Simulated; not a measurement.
Input and command of a calculation (plane waves; scalar-relativistic PAW potentials unless the input names others):

```yaml
crystal:
  lattice:
    - [2.44959795, 0.0, 0.0]
    - [-1.22479897, 2.12141405, 0.0]
    - [0.0, 0.0, 3.45392268]
  atoms:
    - { symbol: Mg, position: [0.0, 0.0, 0.0] }
    - { symbol: H, position: [0.3333333333, 0.6666666667, 0.4642445624] }
    - { symbol: H, position: [0.6666666667, 0.3333333333, 0.5357554376] }
    - { symbol: O, position: [0.3333333333, 0.6666666667, 0.2399740049] }
    - { symbol: O, position: [0.6666666667, 0.3333333333, 0.7600259951] }
basis:
  ecutwfc: 420
kpoints:
  mp_grid: { grid: [9, 9, 6] }
hamiltonian:
  xc: pbe
  dispersion: d3bj
scf:
  occupations: { method: gaussian, width: 0.02 }
  max_iter: 100
output:
  forces: true
  eigenvalues: true
  stress: true
```

```bash
dft run input.yaml --threads 1 --pin off --max-ram 2560MiB --backend cpu --events-out ev --progress --plain --runs-dir out
```

Abridged log:
```
Pseudopotentials: kind: paw
Pseudopotential: Mg, paw, valence charge 10, recommended cutoff 420 eV (normal)
Pseudopotential: H, paw, valence charge 1, recommended cutoff 420 eV (normal)
Pseudopotential: O, paw, valence charge 6, recommended cutoff 420 eV (normal)
Functional definition: PBE
Crystal: 5 atoms, lattice volume = 17.949 Å³
Basis set: ecut = 420 eV, 341 PW (Γ), exchange–correlation on 36×36×48 points (8 copies of the dense FFT grid, shifted against one another)
Bands: 17, of which v1, the nominal top of the filled ones, is band 12 counted from 1 (11 counted from 0)
Symmetry: 12 space group operations
Space group: P-3m1 (ITA 164), of the structure as read, at distance tolerance 2.6e-5 Å
k-points: 62 of 486
Initial density: superposition of atomic densities (neutral atoms: chi_scale 0, normalization atom), corrected by the library's trained network
Initial wavefunctions: pseudopotential atomic-orbital guess
Functional: x = pbe(κ = 0.804, μ = 0.21951497), c = pbe(β = 0.06672455)
SCF iter   1: F=—  HF=-3081.149034 eV  |F-HF|=—  |Δ(HF+E_count)|=         —  Δρ=3.51e-2  dr2=1.86e-1  ethr=1.77e-3  ⟨swp⟩=6.0  Hψ=5774  notcnv=0
SCF iter   2: F=—  HF=-3081.079125 eV  |F-HF|=—  |Δ(HF+E_count)|=   6.99e-2  Δρ=1.05e-2  dr2=6.01e-3  ethr=7.75e-4  ⟨swp⟩=2.1  Hψ=2094  notcnv=0  defer=62
SCF iter   3: F=—  HF=-3081.079003 eV  |F-HF|=—  |Δ(HF+E_count)|=   1.22e-4  Δρ=4.72e-3  dr2=9.35e-4  ethr=2.51e-5  ⟨swp⟩=2.1  Hψ=1615  notcnv=0
automatic band count: iteration 3 solves 16 bands in place of 17: the levels show a gap, and the empty bands left out lie too high to hold charge; the band table lists the bands solved (type scf.n_extra_bands for more)
SCF iter   4: F=—  HF=-3081.079105 eV  |F-HF|=—  |Δ(HF+E_count)|=   1.02e-4  Δρ=8.21e-4  dr2=4.04e-5  ethr=3.89e-6  ⟨swp⟩=2.0  Hψ=1736  notcnv=0
SCF iter   5: F=—  HF=-3081.079051 eV  |F-HF|=—  |Δ(HF+E_count)|=   5.37e-5  Δρ=1.21e-4  dr2=9.48e-7  ethr=1.68e-7  ⟨swp⟩=2.0  Hψ=1433  notcnv=0
SCF iter   6: F=-3081.079051 eV  HF=-3081.079051 eV  |F-HF|=1.05e-8  |Δ(HF+E_count)|=   4.60e-7  Δρ=1.39e-5  dr2=2.83e-8  ethr=4.17e-10  ⟨swp⟩=7.2  Hψ=5197  notcnv=0
SCF 1 converged in 6 iterations: F = -3081.079051 eV  dr2 = 2.83e-8
SCF converged after 6 iterations
Free energy (F): -3081.079051 eV
Harris-Foulkes:  -3081.079051 eV  (|F-HF|=1.05e-8)
Internal energy: -3081.079051 eV  (E = F + TS)
E sigma→0 (E₀):  -3081.079051 eV
Fermi energy:    20.022857 eV
  E_disp       = -1.456007  (pairwise vdW)
--- Forces (eV/Å), atoms counted from 1 ---
  atom   1  Mg     0.00000000     0.00000000     0.00000000
  atom   2  H      0.00000000     0.00000000    17.24134408
  atom   3  H      0.00000000     0.00000000   -17.24134408
  atom   4  O      0.00000000     0.00000000    -7.45685926
  atom   5  O      0.00000000     0.00000000     7.45685926
--- Stress (GPa, compression-positive) ---
      337.741622       0.000000       0.000000
        0.000000     337.741622       0.000000
        0.000000       0.000000     552.025147
  P = ⅓ Tr σ = 409.1695 GPa (4091.695 kbar)
```

Question: The run was meant for a cell not far from equilibrium. What should be changed?

Answer: The fault is a lattice far too small (lattice vectors times 0.800). Setting it back cures it. The run converged all the same, with an energy at zero smearing 2.7 eV/atom above the reference's, pressure 409.17 GPa, largest force 17.241 eV/Å, gap on the mesh 9.86 eV, so convergence alone doesn't show that an input is right. A reference run of the cell with lattice vectors 3.0620 0.0000 0.0000; -1.5310 2.6518 0.0000; 0.0000 0.0000 4.3174 Å and the atoms in their places converged, and the end of its own relaxation has pressure 9.87 GPa, largest force 0.001 eV/Å, gap on the mesh 5.26 eV (its cell was held, or driven to that pressure on purpose).

The run took 1.4 s on 1 thread of Arm Neoverse V1, on a shared host, peak memory 0.26 GiB.